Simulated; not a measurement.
Si₇Ge: moving Ge off its site

Si₇Ge, P-43m, a = 5.468 Å. The structure is a Materials Project entry; whether it is the stable form wasn't checked. The program: r2SCAN, PAW, 500 eV, Γ-centred 6×6×6 mesh on 8 atoms, Gaussian smearing 0.05 eV; no spin polarisation.

```yaml
crystal:
  lattice:
    - [5.46797, 0.00000, 0.00000]
    - [0.00000, 5.46797, 0.00000]
    - [0.00000, 0.00000, 5.46797]
  atoms:
    - { symbol: Si, position: [0.25243, 0.25243, 0.25243] }
    - { symbol: Si, position: [0.00000, 0.50000, 0.50000] }
    - { symbol: Si, position: [0.50000, 0.50000, 0.00000] }
    - { symbol: Si, position: [0.50000, 0.00000, 0.50000] }
    - { symbol: Si, position: [0.74757, 0.25243, 0.74757] }
    - { symbol: Si, position: [0.74757, 0.74757, 0.25243] }
    - { symbol: Si, position: [0.25243, 0.74757, 0.74757] }
    - { symbol: Ge, position: [0.00000, 0.00000, 0.00000] }
```

Atom 8 (Ge) moves by x along the unit vector (0.000, 0.000, 1.000), with its periodic images; all else is held. y is the free energy of the cell over the start, F the force along the path summed over the moved atoms. Symmetry makes y even in x.

```
 x (Å) y (meV) F (eV/Å)
-0.450   1251.4      5.19
-0.150    147.5      1.95
 0.000      0.0      0.00
 0.075     37.1     -0.99
 0.225    329.0     -2.88
 0.300    577.3     -3.73
 0.375        ?         ?
```

Q: Fit y = c2 x² + c4 x⁴ to the energies of the other rows, give the force constant, and predict energy and force of the missing row.

A: Least squares on the rows shown. y = 6603.2 x² − 2091.4 x⁴. The force constant is 2 c2 = 13.2 eV/Å² (for all images moving together, not for a lone atom). The force −dy/dx at the missing row is -4.51 eV/Å (computed -4.51). At x = 0.375 the fit asked for gives 887.2 meV. The run gave 887.1 meV, so the fit is 0.1 meV too high, a small miss on the scale of the series.

Cost: 7 runs of about 3.3 core-minutes in all, on Oxide Virtual Turin-like Processor (Zen 5) (shared hosts).